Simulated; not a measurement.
# NiO2 under changes of volume

One of the cells (15.832 Å³/atom); the others are scaled copies at fixed shape and fractional positions:

```
Ni O
1.0
     1.40213    0.80952    6.97429
    -1.40213    0.80952    6.97429
     0.00000   -1.61904    6.97429
Ni O
1 2
Direct
  0.00000 0.00000 0.00000
  0.37879 0.37879 0.37879
  0.62121 0.62121 0.62121
```

The cell comes from a database or a generator and needn't be the stable form of this composition.

| Item | Value |
| --- | --- |
| Program | unnamed code |
| Functional | PBE |
| Potentials or basis | built-in PAW |
| Cutoff | 420 eV (not typed: the program's choice for these potentials) |
| k mesh | 11 × 11 × 11 |
| Occupations | fermi-dirac, width 0.05 eV |
| Spin | collinear spin, ferromagnetic start |
| Starting moments | [1.0, 0.0, 0.0] μB |

```csv
volume (Å³/atom),energy over the lowest point (meV/atom),pressure (GPa),gap on the mesh (eV),largest force (eV/Å)
14.882,?,?,?,?
15.199,14.05,6.5,1.39,0.553
15.516,4.27,3.5,1.35,0.250
15.832,0.00,0.9,1.32,0.029
16.149,0.69,-1.5,1.28,0.285
16.466,5.79,-3.6,1.25,0.522
16.782,14.88,-5.5,1.22,0.739
```

Q: What does the run at 14.882 Å³/atom give?

A: Energy over the lowest point 30.00 meV/atom; pressure 9.8 GPa; gap on the mesh 1.42 eV; largest force 0.884 eV/Å.

Worked out: A Birch-Murnaghan fit of order 3 (a polynomial in V^(-2/3)) to the other rows has its minimum at 15.94 Å³/atom with B0 = V·E''(V) = 121 GPa and B' = 4.4 at fixed shape and positions, which overstates the stiffness. It gives 29.98 meV/atom at 14.882 Å³/atom, against the run's 30.00, and -dE/dV = 9.7 GPa, against 9.8. A straight line through the other rows of the gap, of slope -1.72 eV per unit of ln V, extrapolates to 1.42 eV, against the run's 1.42.

Energies are extrapolated to zero smearing.

Caveats: odd divisions of the mesh miss points on the zone boundary, where band edges often lie, so the gap on the mesh can be too wide; the starting moments weren't kept.

A mesh can miss the band edges.

Time and hardware: 7 timed runs behind this (PBE single point; inputs of 3 atoms) needed 14 to 24 s of wall time each (median 17 s), on one thread of Intel Xeon at 2.3 GHz. Launch command: `dft run input.yaml --threads 1 --pin off --max-ram 3584MiB --backend cpu --events-out ev --progress --plain --runs-dir out`. The hosts were shared, and the program was a development build.
